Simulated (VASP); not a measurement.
# HgTe (P1) in VASP: single point with PBE+D2

Aim: the single point of HgTe with PBE+D2.

Program: VASP 6.6.1. These are calculated values, not measurements. Logs are shortened: lines on timing, memory, paths and dates and some standing lists are left out, and cuts for length are marked.

### Step 1. The cell of the first run

The typed cell holds 4 atoms: a = 4.559 Å, b = 4.559 Å, c = 7.897 Å, α = 73.22°, β = 73.22°, γ = 60.00°.

The cell comes from a database or a generator and needn't be the stable form of this composition.

### Step 2. Single point, PBE+D2 (a zone-boundary wave of random shape, sigma 0.4 Å; volume scaled by 1.15)

Contents of INCAR:

```
SYSTEM = HgTe
  ALGO = Normal
  EDIFF = 1E-6
  ENCUT = 500
  GGA = PE
  ISIF = 2
  ISMEAR = -1
  IVDW = 1
  LASPH = .TRUE.
  LCHARG = .FALSE.
  LREAL = .FALSE.
  LWAVE = .FALSE.
  NBANDS = 26
  NELM = 100
  PREC = Accurate
  SIGMA = 0.1
```

Contents of KPOINTS:

```
k-points
0
G
  7 7 4
  0 0 0
```

Contents of POSCAR:

```
HgTe
1.0
    0.0000000000     -3.2238633348     -3.2238633348
   -3.2238633348      0.0000000000     -3.2238633348
    3.2238633348      3.2238633348     -6.4477266696
Hg Te
2 2
Direct
    0.5857136100      0.4887665200      0.4087481100
    0.9142863900      0.0112334800      0.0912518900
    0.6921366500      0.8041959000      0.7354081600
    0.3078633500      0.1958041000      0.2645918400
```

Potentials or basis: VASP PAW PBE potentials, release 64 (Hg, Te).

On the command line:

```sh
$ cat potpaw_PBE.64/Hg/POTCAR potpaw_PBE.64/Te/POTCAR > POTCAR
$ mpirun -np 1 vasp_std > vasp.out
```

OUTCAR:

```text
SYSTEM = HgTe
   EDIFF = 1E-6
   ENCUT = 500
   GGA = PE
   ISIF = 2
   ISMEAR = -1
   IVDW = 1
   LASPH = .TRUE.
   LREAL = .FALSE.
   NELM = 100
   PREC = Accurate
  IVDW =   1

 ion  position               nearest neighbor table
   1  0.586  0.489  0.409-   4 2.81   4 2.84   4 2.87   2 3.32   3 3.35   2 3.49   3 3.54
   2  0.914  0.011  0.091-   4 2.53   4 3.07   4 3.27   1 3.32   1 3.49   3 3.71   3 3.73   3 3.76

   3  0.692  0.804  0.735-   1 3.35   1 3.54   2 3.71   2 3.73   2 3.76
   4  0.308  0.196  0.265-   2 2.53   1 2.81   1 2.84   1 2.87   2 3.07   2 3.27

  LATTYP: Found a trigonal (rhomboedric) cell.
 ALAT       =     7.8968201707
 COS(alpha) =     0.8333333333

  Lattice vectors:

 A1 = (   3.2238633348,   6.4477266696,  -3.2238633348)
 A2 = (   6.4477266696,   3.2238633348,  -3.2238633348)
 A3 = (   3.2238633348,   3.2238633348,  -6.4477266696)

Analysis of symmetry for initial positions (statically):
=====================================================================
 Subroutine PRICEL returns:
 Original cell was already a primitive cell.

 Routine SETGRP: Setting up the symmetry group for a
 trigonal (rhombohedral) supercell.

 Subroutine GETGRP returns: Found  1 space group operations
 (whereof  1 operations were pure point group operations)
 out of a pool of 12 trial point group operations.

The static configuration has the point symmetry C_1 .

Analysis of symmetry for dynamics (positions and initial velocities):
=====================================================================
 Subroutine PRICEL returns:
 Original cell was already a primitive cell.

 Routine SETGRP: Setting up the symmetry group for a
 trigonal (rhombohedral) supercell.

 Subroutine GETGRP returns: Found  1 space group operations
 (whereof  1 operations were pure point group operations)
 out of a pool of 12 trial point group operations.

The dynamic configuration has the point symmetry C_1 .

 Subroutine INISYM returns: Found  1 space group operations
 (whereof  1 operations are pure point group operations),
 and found     1 'primitive' translations

----------------------------------------------------------------------------------------

                                     Primitive cell

  volume of cell :     134.0262

  direct lattice vectors                    reciprocal lattice vectors
     0.000000000 -3.223863335 -3.223863335     0.077546712 -0.232640135 -0.077546712
    -3.223863335  0.000000000 -3.223863335    -0.232640135  0.077546712 -0.077546712
     3.223863335  3.223863335 -6.447726670     0.077546712  0.077546712 -0.077546712

  length of vectors
     4.559231251  4.559231251  7.896820171     0.257193346  0.257193346  0.134314844

  position of ions in fractional coordinates (direct lattice)
     0.585713610  0.488766520  0.408748110
     0.914286390  0.011233480  0.091251890
     0.692136650  0.804195900  0.735408160
     0.307863350  0.195804100  0.264591840

  ion indices of the primitive-cell ions
   primitive index   ion index
                 1           1
                 2           2
                 3           3
                 4           4

----------------------------------------------------------------------------------------

 KPOINTS: k-points

Automatic generation of k-mesh.
 Grid dimensions read from file:
 generate k-points for:    7    7    4

 Generating k-lattice:

  Cartesian coordinates                     Fractional coordinates (reciprocal lattice)
     0.011078102 -0.033234305 -0.011078102     0.142857143  0.000000000 -0.000000000
    -0.033234305  0.011078102 -0.011078102     0.000000000  0.142857143 -0.000000000
     0.019386678  0.019386678 -0.019386678     0.000000000  0.000000000  0.250000000

  Length of vectors
     0.036741907  0.036741907  0.033578711

  Shift w.r.t. Gamma in fractional coordinates (k-lattice)
     0.000000000  0.000000000  0.000000000

 -----------------------------------------------------------------------------
|                                                                             |
|           W    W    AA    RRRRR   N    N  II  N    N   GGGG   !!!           |
|           W    W   A  A   R    R  NN   N  II  NN   N  G    G  !!!           |
|           W    W  A    A  R    R  N N  N  II  N N  N  G       !!!           |
|           W WW W  AAAAAA  RRRRR   N  N N  II  N  N N  G  GGG   !            |
|           WW  WW  A    A  R   R   N   NN  II  N   NN  G    G                |
|           W    W  A    A  R    R  N    N  II  N    N   GGGG   !!!           |
|                                                                             |
|     Your reciprocal lattice and k-lattice belong to different lattice       |
|     classes:                                                                |
|                                                                             |
|        The reciprocal lattice is rhombohedral (trigonal),                   |
|        whereas your k-lattice is base-centered monoclinic.                  |
|                                                                             |
|     Results are often still useful ...                                      |
|                                                                             |
 -----------------------------------------------------------------------------

 WARNING: IBZKPT: internal override: KBLOWUP is changed to .FALSE.
      ... skipping the blow-up phase ...

 Subroutine IBZKPT returns following result:
 ===========================================

 Found     99 irreducible k-points:

 Following reciprocal coordinates:
            Coordinates               Weight
  0.000000  0.000000  0.000000      1.000000
  0.142857  0.000000 -0.000000      2.000000
  0.285714  0.000000  0.000000      2.000000
  0.428571  0.000000  0.000000      2.000000
  0.000000  0.142857 -0.000000      2.000000
  0.142857  0.142857  0.000000      2.000000
[... 16 lines left out ...]
 -0.428571  0.428571  0.000000      2.000000
 -0.285714  0.428571 -0.000000      2.000000
 [... further k-points ...]
   k-points           NKPTS =     99   k-points in BZ     NKDIM =     99   number of bands    NBANDS=     26
   number of dos      NEDOS =    301   number of ions     NIONS =      4
   total plane-waves  NPLWV =  77760
   dimension x,y,z NGX =    36 NGY =   36 NGZ =   60
   dimension x,y,z NGXF=    72 NGYF=   72 NGZF=  120
   ions per type =               2   2
   NGX,Y,Z   is equivalent  to a cutoff of  13.13, 13.13, 12.63 a.u.
   NGXF,Y,Z  is equivalent  to a cutoff of  26.25, 26.25, 25.26 a.u.
 SYSTEM =  HgTe
   PREC   = accura    normal or accurate (medium, high low for compatibility)
   ISTART =      0    job   : 0-new  1-cont  2-samecut
   ICHARG =      2    charge: 1-file 2-atom 10-const
   ISPIN  =      1    spin polarized calculation?
   LNONCOLLINEAR =      F non collinear calculations
   LSORBIT =      F    spin-orbit coupling
   LASPH  =      T    aspherical Exc in radial PAW
   ENCUT  =  500.0 eV  36.75 Ry    6.06 a.u.   8.31  8.31 14.40*2*pi/ulx,y,z
   NELM   =    100;   NELMIN=  2; NELMDL= -5     # of ELM steps
   EDIFF  = 0.1E-05   stopping-criterion for ELM
   LREAL  =      F    real-space projection
   EDIFFG = 0.1E-04   stopping-criterion for IOM
   NSW    =      0    number of steps for IOM
   IBRION =     -1    ionic relax: 0-MD 1-quasi-New 2-CG
   NFREE  =      0    steps in history (QN), initial steepest desc. (CG)
   ISIF   =      2    stress and relaxation
   ISYM   =      2    0-nonsym 1-usesym 2-fastsym
   POTIM  = 0.5000    time-step for ionic-motion
   TEBEG  =    0.0;   TEEND  =   0.0 temperature during run
   PSTRESS=    0.0 pullay stress
   NELECT =      36.0000    total number of electrons
   NUPDOWN=      -1.0000    fix difference up-down
   EMIN   =  10.00;   EMAX   =-10.00  energy-range for DOS
   EFERMI =   0.00;   METHOD = LEGACY
   ISMEAR =    -1;   SIGMA  =   0.10  broadening in eV -4-tet -1-fermi 0-gaus
   EFERMI_NEDOS =   21; number of points for ismear=-14 and -15
   IALGO  =     38    algorithm
   IMIX   =      4    mixing-type and parameters
     AMIX     =   0.40;   BMIX     =  1.00
     AMIX_MAG =   1.60;   BMIX_MAG =  1.00
  volume/ion in A,a.u.               =      33.51       226.11
  Fermi-wavevector in a.u.,A,eV,Ry     =   1.056280  1.996080 15.180393  1.115727
  Thomas-Fermi vector in A             =   2.191510
   LORBIT       =      0    0 simple, 1 ext, 2 COOP (PROOUT), +10 PAW based schemes
   GGA     = PE    functional components
   LHFCALC =     F    Hartree Fock is set to
   AEXX    =    0.0000 exact exchange contribution
   IVDW    =     1    specifies the selected vdW correction
   LEPSILON=     F    determine dielectric tensor
   LRPA    =     F    only Hartree local field effects (RPA)
 non-spin polarized calculation
  energy-cutoff  :      500.00
  volume of cell :      134.03
 maximum number of plane-waves:      3429
 NGX is ok and might be reduce to    36
   NGX = 17   NGY = 17   NGZ = 29

 number of electron      35.9999998 magnetization

 Free energy of the ion-electron system (eV)
  ---------------------------------------------------
  ext. energy  EPLUGINS =         0.00000000
  ---------------------------------------------------
  free energy    TOTEN  =        -4.93671854 eV

  energy without entropy =       -4.82106349  energy(sigma->0) =       -4.87889102

 E-fermi :   2.9246     XC(G=0):  -9.0046

 val. band max:        2.9183276330   @ k =  -0.1429   0.1429   0.0000
 cond. band min:       2.9415982693   @ k =   0.4286  -0.4286   0.2500
 fundamental gap:      0.0232706362
 Fermi energy:         2.9246464369

 k-point     1 :       0.0000    0.0000    0.0000
  band No.  band energies     occupation
      1      -9.6990      2.00000
      2      -7.0169      2.00000
      3      -4.9263      2.00000
      4      -4.6273      2.00000
      5      -4.4844      2.00000
      6      -4.2449      2.00000
[... 18 lines left out ...]
     25       9.7215      0.00000
     26      10.3203      0.00000
[... 644 lines left out ...]
      4      -4.4429      2.00000
      5      -4.2306      2.00000
      6      -4.1189      2.00000
[... 18 lines left out ...]
     25       9.6062      0.00000
     26      10.5615      0.00000

 [... further k-points ...]

------------------------ aborting loop because EDIFF is reached ----------------------------------------

  DFT-D2 method for vdW energy calculation

  Number of pair interactions contributing to vdW energy:   39010

  Edisp (eV):   -2.01806

  FORCE on cell =-STRESS in cart. coord.  units (eV):
  Direction    XX          YY          ZZ          XY          YZ          ZX
  --------------------------------------------------------------------------------------
  -------------------------------------------------------------------------------------
  Total      -1.90030     5.00789    -0.63384    -0.33654     0.55613     0.48835
  in kB     -22.71660    59.86530    -7.57707    -4.02305     6.64805     5.83782
  external pressure =        9.86 kB  Pullay stress =        0.00 kB

 VOLUME and BASIS-vectors are now :
 -----------------------------------------------------------------------------
  energy-cutoff  :      500.00
  volume of cell :      134.03
      direct lattice vectors                 reciprocal lattice vectors
     0.000000000 -3.223863335 -3.223863335     0.077546712 -0.232640135 -0.077546712
    -3.223863335  0.000000000 -3.223863335    -0.232640135  0.077546712 -0.077546712
     3.223863335  3.223863335 -6.447726670     0.077546712  0.077546712 -0.077546712

 POSITION                                       TOTAL-FORCE (eV/Angst)
 -----------------------------------------------------------------------------------
     -0.25797     -0.57051     -6.09947         0.956091      1.431131     -1.031203
      0.25797     -2.65335     -3.57212        -0.592232     -3.568559      0.518006
     -0.22176      0.13950     -9.56568        -0.055761      0.055505     -0.089927
      0.22176     -0.13950     -3.32977        -0.308097      2.081924      0.603123
 -----------------------------------------------------------------------------------
    total drift:                                0.000085     -0.000407     -0.000146

  FREE ENERGIE OF THE ION-ELECTRON SYSTEM (eV)
  ---------------------------------------------------
  free  energy   TOTEN  =        -6.9547738788 eV

  energy  without entropy=       -6.8391188220  energy(sigma->0) =       -6.89694635
```

Run time: 3.4 min. Hardware: 1 thread of Intel Xeon Platinum 8488C (Sapphire Rapids), shared host; peak memory 0.45 GiB.

Results:

| Quantity | Value |
| --- | --- |
| Free energy | -6.9548 eV |
| Pressure | 1.0 GPa |
| Largest force | 3.654 eV/Å |
| Band gap on the k mesh | none (metal or under the smearing width) |
| Dispersion energy per atom | -0.505 eV |

Forces in eV/Å, atoms in the order of the input:
```
Hg   0.956  1.431 -1.031
Hg  -0.592 -3.569  0.518
Te  -0.056  0.056 -0.090
Te  -0.308  2.082  0.603
```

Caveat: atom-pairwise D2, TS and ULG terms overbind metals; pairwise dispersion overbinds metals, which lowers pressure and volume. Spin-orbit coupling is left out, which matters for the levels of Hg, Te.
